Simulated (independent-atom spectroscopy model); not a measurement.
**Ion backscattering of K₂NaInF₆**

Material: K₂NaInF₆, density 3.293 g/cm³ (from a DFT-relaxed cell). Calculated for a thin film: kinematic factor at the mean atomic weight, Rutherford cross section in the laboratory frame with L'Ecuyer screening, area = atoms × cross section. Energy loss, isotope splitting and nuclear resonances are left out, resolution is ideal, and atoms about as light as the ion give no peak.

Conditions: 2 MeV ⁴He ions, scattering angle 165°.

```csv
energy (keV),assignment,relative intensity,kinematic factor,cross section (b/sr)
862,F,18.7,0.4312,0.0994
1001,Na,4.8,0.5007,0.153
1335,K,29.7,0.6677,0.473
1744,In,100.0,0.8719,3.18
```

Task: How do the shares of the listed intensity compare with the atomic fractions?

Result: In: 65.3 % of the intensity, 10.0 % of the atoms; K: 19.4 % of the intensity, 20.0 % of the atoms; F: 12.2 % of the intensity, 60.0 % of the atoms; Na: 3.1 % of the intensity, 10.0 % of the atoms. The Rutherford cross section grows roughly as Z².
